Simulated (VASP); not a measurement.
MgGe3: equation of state with PBE

Crystal: MgGe3.

```xyz
4
Lattice="-1.8768 5.2178 2.0548 1.8768 -5.2178 2.0548 1.8768 5.2178 -2.0548" Properties=species:S:1:pos:R:3 pbc="T T T"
Ge    0.0000    0.0000    1.2330
Ge    0.0000    8.0780    0.1563
Ge    0.0000    2.3576    0.1563
Mg    0.0000    5.2178    1.1942
```

The cell comes from a database or a generator and needn't be the stable form of this composition.

```json
{
  "Program": "VASP 6.6.1",
  "Task": "equation of state",
  "Functional": "PBE",
  "Potentials or basis": "VASP PAW PBE potentials, release 64 (Ge_d, Mg)",
  "Cutoff": "520 eV",
  "k mesh": "10 × 10 × 10",
  "Occupations": "fermi-dirac, width 0.05 eV",
  "Spin": "no spin polarisation",
  "Further INCAR settings": "ALGO = Normal; EDIFF = 1e-07; NBANDS = 30"
}
```

| Item | Value |
| --- | --- |
| Equilibrium volume | 20.03 Å³/atom |
| Bulk modulus at fixed shape and positions | 59 GPa |
| Pressure derivative of the bulk modulus | 4.3 |

Energy against volume, from the lowest point:
```tsv
volume (Å³/atom)	energy (meV/atom)
18.915	12.45
19.317	4.83
19.720	0.80
20.122	0.00
20.525	2.09
20.927	6.79
21.329	13.82
```

All runs of the series together: 39 min on 1 thread of Intel(R) Xeon(R) 6975P-C (Granite Rapids), on a shared host.

Caveat: the cell was scaled at fixed shape and fractional positions, which overstates the stiffness of a crystal with free parameters, most of all of layers and chains.
